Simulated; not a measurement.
**CSO (R3m), two-dimensional strain map**

Theory: DFT LDA, scalar-relativistic, plane waves, PAW. Cutoff 420 eV, Γ-centred 6×6×6 k-points, Gaussian smearing of 0.05 eV. No spin polarisation. Energies are free energies at this smearing, counted from the undisturbed cell; pressure is positive in compression.

The starting cell (as given, not relaxed at this level; it stands at -2.3 GPa, and it needn't be the usual structure):

```xyz
3
Lattice="3.2940 1.9018 2.0235 -3.2940 1.9018 2.0235 0.0000 -3.8036 2.0235" Properties=species:S:1:pos:R:3 pbc="T T T"
C     0.0000    0.0000    4.8425
S     0.0000    0.0000    3.2842
O     0.0000    0.0000    6.0189
```

The cell holds molecules and no dispersion correction was added, so their binding is poorly described.

The cell is strained by p along both x and y and by q along z, fractional coordinates fixed. Points are written (p, q).

Energy above the undisturbed cell in meV/atom (a dash: not computed):

```
 p \ q  -0.050  -0.025  0.000  0.025  0.050
-0.050    69.7    -5.6  -14.1   31.4  120.4
-0.025    76.7       –   -7.1      –  127.4
 0.000    83.8     8.6    0.0      –  134.5
 0.050    97.1       –   13.3      –  147.9
```

Pressure in GPa:

| p \ q | -0.050 | -0.025 | 0.000 | 0.025 | 0.050 |
| --- | --- | --- | --- | --- | --- |
| -0.050 | 9.9 | 3.1 | -2.5 | -7.0 | -10.6 |
| -0.025 | 9.4 | – | -2.4 | – | -10.1 |
| 0.000 | 8.9 | 2.7 | -2.3 | – | -9.6 |
| 0.050 | 8.1 | – | -2.1 | – | -8.7 |

Gap on the k-mesh in eV:

```csv
p \ q,-0.050,-0.025,0.000,0.025,0.050
-0.050,5.09,4.90,4.69,4.46,4.16
-0.025,5.14,–,4.74,–,4.27
0.000,5.18,4.99,4.79,–,4.35
0.050,5.25,–,4.87,–,4.44
```

Timing: 15 of the runs behind this (LDA single point; inputs of 3 atoms) took 2.8 to 4.6 s of wall time each (median 3.2 s), on one thread (processor not recorded). Launch command: `dft run input.yaml --threads 1 --pin off --max-ram 1228MiB --backend cpu --events-out ev --progress --plain --runs-dir out`. The program was a development build.
